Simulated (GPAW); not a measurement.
Crystal: CaF2.

```
CELL_PARAMETERS angstrom
3.74957 0.00000 0.00000
0.00000 3.74957 0.00000
0.00000 0.00000 3.02289
ATOMIC_POSITIONS crystal
Ca 0.00000 0.00000 0.50000
F 0.50000 0.00000 0.00000
F 0.00000 0.50000 0.00000
```

The cell comes from a database or a generator and needn't be the stable form of this composition.

Program: GPAW 26.7.0. Alike in all runs: task band structure; no spin polarisation; cell as given; k mesh 6 × 6 × 7; cutoff (eV) 800; smearing fermi-dirac 0.05 eV.

Q: Order these runs on this cell by their pressure, lowest first.
A. level PBEsol; potentials or basis PAW data sets generated in the run's folder for this functional, pw
B. level PBE; potentials or basis GPAW PAW data sets (gpaw-data 1.2.1), pw
C. level LDA; potentials or basis the program's PAW data sets (release 1.2.1) made for this functional, pw

A: C (-9.2 GPa), A (-5.0 GPa), B (-1.3 GPa).

Wall times with 3 atoms in the input: PBE band structure, 2.3 min; PBEsol band structure, 2.3 min; LDA band structure, 2.9 min. They ran on one thread of Intel Xeon at 2.5 GHz (Skylake/Cascade Lake). Each time covers all that its run computed. The hosts were shared, so the times are rough.
